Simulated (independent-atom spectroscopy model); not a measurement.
## Mn₃RhN: neutron scattering length density

Material: Mn₃RhN, density 7.661 g/cm³ (from a cell in the Crystallography Open Database). Calculated from tabulated bound coherent scattering lengths (real part) and cross sections, with absorption scaled as 1/v; nuclear scattering only. The compound holds a resonant absorber, so the scattering length and the 1/v rule are uncertain.

Wavelength 6 Å.

| Item | Value |
| --- | --- |
| Scattering length density | 0.657 × 10⁻⁶ Å⁻² |
| Absorption coefficient | 10.2 cm⁻¹ |
| Incoherent coefficient | 0.0328 cm⁻¹ |
| N × coherent cross section (no crystal structure) | 0.337 cm⁻¹ |
| 1/e length, absorption and incoherent | 0.978 mm |
| X-ray scattering length density at Cu Kα (rₑNΣf₁, Henke) | 57.9 × 10⁻⁶ Å⁻² |
